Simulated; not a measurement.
# NbGa$_{3}$: computed DOS

```yaml
crystal:
  lattice:
    - [-1.89772, 1.89772, 4.36537]
    - [1.89772, -1.89772, 4.36537]
    - [1.89772, 1.89772, -4.36537]
  atoms:
    - { symbol: Nb, position: [0.00000, 0.00000, 0.00000] }
    - { symbol: Ga, position: [0.50000, 0.50000, 0.00000] }
    - { symbol: Ga, position: [0.75000, 0.25000, 0.50000] }
    - { symbol: Ga, position: [0.25000, 0.75000, 0.50000] }
```

Structure from Materials Project entry mp-1973 (possibly hypothetical), not relaxed further.

Theory: DFT, LDA, all-electron LAPW, scalar-relativistic.

Settings: a Γ-centred 12×12×12 k mesh, Fermi–Dirac smearing of 0.03 eV, basis error target 1 meV/atom, no spin polarisation.

States per eV and cell, averaged over 0.6 eV, from -9.4 to 6.0 eV, with energies (bin centres) from the Fermi level; empty bins are left out. The partial columns, the largest 3 alone, are projections on Löwdin-orthogonalised atomic shells (those that the program's projection atoms carry: the occupied ones and, for some elements, an empty d or f shell; other empty shells have no column), summed over atoms of an element. Weights on diffuse s and p shells depend on that basis and aren't pure angular character.

| E (eV) | total | Ga 4p | Nb 4d | Ga 4s |
| --- | --- | --- | --- | --- |
| -9.2 | 0.76 | 0.32 | 0.04 | 0.34 |
| -8.6 | 0.75 | 0.30 | 0.07 | 0.32 |
| -8.0 | 1.15 | 0.46 | 0.16 | 0.47 |
| -7.4 | 0.82 | 0.33 | 0.13 | 0.33 |
| -6.8 | 0.78 | 0.29 | 0.14 | 0.31 |
| -6.2 | 1.22 | 0.43 | 0.20 | 0.52 |
| -5.6 | 1.21 | 0.41 | 0.25 | 0.50 |
| -5.0 | 0.94 | 0.30 | 0.22 | 0.38 |
| -4.4 | 0.90 | 0.43 | 0.20 | 0.23 |
| -3.8 | 1.62 | 0.88 | 0.46 | 0.20 |
| -3.2 | 1.56 | 0.85 | 0.48 | 0.16 |
| -2.6 | 2.97 | 1.51 | 1.20 | 0.18 |
| -2.0 | 2.83 | 1.26 | 1.38 | 0.13 |
| -1.4 | 2.31 | 0.85 | 1.34 | 0.07 |
| -0.8 | 1.18 | 0.31 | 0.83 | 0.03 |
| -0.2 | 0.74 | 0.12 | 0.59 | 0.01 |
| 0.4 | 1.40 | 0.38 | 0.77 | 0.20 |
| 1.0 | 3.09 | 0.75 | 1.83 | 0.39 |
| 1.6 | 2.87 | 0.85 | 1.41 | 0.49 |
| 2.2 | 2.52 | 0.76 | 0.96 | 0.65 |
| 2.8 | 2.32 | 0.73 | 0.87 | 0.52 |
| 3.4 | 1.83 | 0.71 | 0.50 | 0.42 |
| 4.0 | 1.80 | 0.78 | 0.45 | 0.32 |
| 4.6 | 2.20 | 1.09 | 0.42 | 0.36 |
| 5.2 | 2.11 | 1.22 | 0.30 | 0.24 |
| 5.8 | 1.48 | 0.88 | 0.16 | 0.17 |

Q: Which of the resolved shells contributes most within 0.3 eV of the Fermi level?

A: Nb 4d, with 78 % of all states there; Ga 4p follows with 17 %.

Q: Where is the centre of the filled Nb 4d states between -14 eV and the top of the filled states?

A: -2.71 eV from the Fermi level.

The run behind this (4 atoms in its input) took 2.2 min of wall time on one thread (processor not recorded). Command: `dft run input.yaml --threads 1 --pin off --max-ram 4096MiB --backend cpu --events-out ev --progress --plain --runs-dir out`. The program was a development build.
